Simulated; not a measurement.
# ZrIr: single point with PBE

ZrIr:

```xyz
2
Lattice="3.3180 0.0000 0.0000 0.0000 3.3180 0.0000 0.0000 0.0000 3.3180" Properties=species:S:1:pos:R:3 pbc="T T T"
Ir    0.0071   -0.0335   -0.0114
Zr    1.6586    1.6289    1.6156
```

The cell isn't the ideal one: atoms moved at random, drawn with an rms of 0.05 Å.

| Item | Value |
| --- | --- |
| Program | unnamed code |
| Task | single point |
| Functional | PBE |
| Potentials or basis | built-in PAW |
| Cutoff | 420 eV (not typed: the program's choice for these potentials) |
| k mesh | 8 × 8 × 8 |
| Occupations | fermi-dirac, width 0.05 eV |
| Spin | no spin polarisation |

```json
{
  "Pressure": "-2.1 GPa",
  "Largest force": "0.154 eV/Å",
  "Band gap on the k mesh": "none (metal or under the smearing width)"
}
```

Forces in eV/Å, atoms in the order of the input:
```
Ir  -0.035  0.016 -0.149
Zr   0.035 -0.016  0.149
```

Levels at points of the mesh, in eV from the Fermi level:
```
              k point  band 10  band 11  band 12  band 13  band 14  band 15  band 16  band 17  band 18  band 19
   (0.00, 0.00, 0.00)    -5.29    -5.29    -2.35    -2.35    -2.35     1.31     1.32     4.21     4.21     4.22
  (0.00, 0.00, -0.50)    -3.88    -3.80    -2.48    -2.48    -1.69    -1.30    -0.13     0.56     0.56     2.82
  (0.00, -0.50, 0.00)    -3.87    -3.80    -2.49    -2.48    -1.69    -1.29    -0.13     0.57     0.57     2.82
 (0.00, -0.50, -0.50)    -5.21    -3.75    -3.75    -0.66    -0.43     0.65     0.66     1.95     4.34     4.38
  (-0.50, 0.00, 0.00)    -3.87    -3.80    -2.49    -2.48    -1.69    -1.29    -0.13     0.57     0.57     2.82
 (-0.50, 0.00, -0.50)    -5.21    -3.75    -3.75    -0.66    -0.43     0.65     0.66     1.95     4.34     4.38
 (-0.50, -0.50, 0.00)    -5.21    -3.75    -3.75    -0.66    -0.44     0.66     0.66     1.94     4.34     4.37
(-0.50, -0.50, -0.50)    -3.51    -3.51    -2.41    -2.41    -2.41    -0.59    -0.59     2.79     4.50     4.50
```

Run time: 6.3 s on 2 threads of Intel(R) Xeon(R) Processor @ 2.70GHz (shared host), peak memory 0.5 GiB.

Spin-orbit coupling is left out, which matters for the levels of Ir.
